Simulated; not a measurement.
Wanted: the native input for a run.

```
Task                  : relaxation of cell and atoms
Functional            : PBEsol
Potentials or basis   : built-in PAW
Cutoff                : 420 eV (not typed: the program's choice for these potentials)
k mesh                : 7 × 7 × 4
Occupations           : fermi-dirac, width 0.05 eV
Spin                  : collinear spin, ferromagnetic start
Starting moments      : [7.0, 0.0, 0.0, 0.0, 0.0] μB
Target pressure (GPa) : 0
```

EuCd2Sb2:

```xyz
5
Lattice="4.7439 0.0000 0.0000 -2.3720 4.1084 0.0000 0.0000 0.0000 7.7045" Properties=species:S:1:pos:R:3 pbc="T T T"
Eu    0.0000    0.0000    0.0000
Sb    0.0000    2.7389    1.8921
Sb    2.3720    1.3695    5.8124
Cd    0.0000    2.7389    4.8900
Cd    2.3720    1.3695    2.8145
```

The cell is a database's computed one.

The input as run:

input.yaml

```yaml
crystal:
  lattice:
    - [4.7439215846, 0.0, 0.0]
    - [-2.3719607923, 4.1083566058, 0.0]
    - [0.0, 0.0, 7.70451817]
  atoms:
    - { symbol: Eu, position: [0.0, 0.0, 0.0], spin: 7.0 }
    - { symbol: Sb, position: [0.3333333333, 0.6666666667, 0.24558791] }
    - { symbol: Sb, position: [0.6666666667, 0.3333333333, 0.75441209] }
    - { symbol: Cd, position: [0.3333333333, 0.6666666667, 0.63469581] }
    - { symbol: Cd, position: [0.6666666667, 0.3333333333, 0.36530419] }
hamiltonian:
  xc: pbesol
  pseudopotentials: { kind: paw }
magnetization:
  spin_polarized: true
kpoints:
  mp_grid: { grid: [7, 7, 4] }
scf:
  occupations: { method: fermi_dirac, width: 0.05 }
output:
  forces: true
  stress: true
  eigenvalues: true
relax:
  f_tol: 0.01
  max_steps: 40
  cell: { stress_tol: 0.05 }
```

Potentials or basis: built-in PAW.

Run with:

```sh
$ dft run input.yaml --threads 2 --pin off --max-ram 5632MiB --backend cpu --events-out ev --progress --plain --runs-dir out
```

Results of the run:

```
Relaxed volume                         : 28.44 Å³/atom
Relaxed cell                           : a = 4.699 Å, b = 4.699 Å, c = 7.435 Å, α = 90.00°, β = 90.00°, γ = 120.00°
Space group after relaxing (to 0.05 Å) : P-3m1 (No. 164)
Energy gained by relaxing              : 12.2 meV/atom
Ionic steps                            : 5
Pressure after relaxing                : 0.0 GPa
Largest force after relaxing           : 0.004 eV/Å
Band gap on the k mesh                 : none (metal or under the smearing width)
Net moment                             : 6.96 μB per cell
Absolute moment                        : 7.12 μB per cell
Site moments                           : Eu +6.82; Sb -0.02; Cd +0.00 μB
```

Caveat: the plane-wave basis is chosen anew once the cell has moved, so the energies of steps on either side of that aren't comparable; spin-orbit coupling is left out, which moves the levels of the heavy elements; a cell with one magnetic atom can't hold antiferromagnetic order, which such compounds often take; without U or exact exchange the f levels are misplaced, which can close gaps and shift moments and volumes; the PAW data sets come from PBE, with cores solved anew for the run's functional, which leaves a small shift of forces and pressure.

Run time: 2.2 min on 2 threads of Arm Neoverse V1, on a shared host, peak memory 0.71 GiB.
